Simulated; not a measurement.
**Stress against strain in SnPt**

```
CELL_PARAMETERS angstrom
4.10140 0.00000 0.00000
-2.05070 3.55192 0.00000
0.00000 0.00000 5.44050
ATOMIC_POSITIONS crystal
Sn 0.33333 0.66667 0.25000
Sn 0.66667 0.33333 0.75000
Pt 0.00000 0.00000 0.00000
Pt 0.00000 0.00000 0.50000
```

Atom numbers follow the list: Sn1, Sn2, Pt3, Pt4.

The cell is COD entry 1537667, as deposited and not checked against the literature; nothing was relaxed.

Spin–orbit coupling is left out, though it moves levels of the heavy atoms by tenths of an eV or more.

Method: DFT, PBEsol, all-electron LAPW, scalar-relativistic.

Numerical set-up: a Γ-centred 9×9×6 k mesh, Fermi–Dirac smearing of 0.08 eV, basis error target 0.5 meV/atom, no spin polarisation.

The strain is applied along the Cartesian axes of the cell as listed (the other components stay zero). Fractional coordinates are held (clamped ions).

σ is the change of stress from the unstrained cell, whose pressure is 1.62 GPa (positive in compression); in σ tension is positive, so slopes are stress–strain coefficients at that pressure. In a metal the k mesh adds noise.

Only quantities that a quadratic follows smoothly over the whole series are listed; rougher ones are left out.

| εzz | σzz (GPa) | σxx (GPa) |
| --- | --- | --- |
| -0.0200 | -7.15 | -2.13 |
| -0.0100 | -3.39 | -1.04 |
| 0.0000 | 0.00 | 0.00 |
| 0.0200 | 5.75 | 1.95 |

Fit the series and read off the stiffness at zero strain.

Least-squares fits y = p0 + p1 x + p2 x² to the rows give σzz (GPa): p1 = 322, p2 = -1800; σxx (GPa): p1 = 102, p2 = -230. So C33 = 322 GPa and C13 = 102 GPa, for these axes.

One run, at εzz = 0.0100, is withheld. Predict its row.

The fits give 3.05, 1.00; the run gave 3.04, 0.99.

Cost: 5 timed runs behind this (inputs of 4 atoms) needed 91 s to 2 min of wall time each (median 1.9 min), on one thread of Arm Neoverse V1 or Intel Xeon 6975P-C (Granite Rapids). Launch command: `dft run input.yaml --threads 1 --pin off --max-ram 4096MiB --backend cpu --events-out ev --progress --plain --runs-dir out`. The hosts were shared, and the program was a development build.
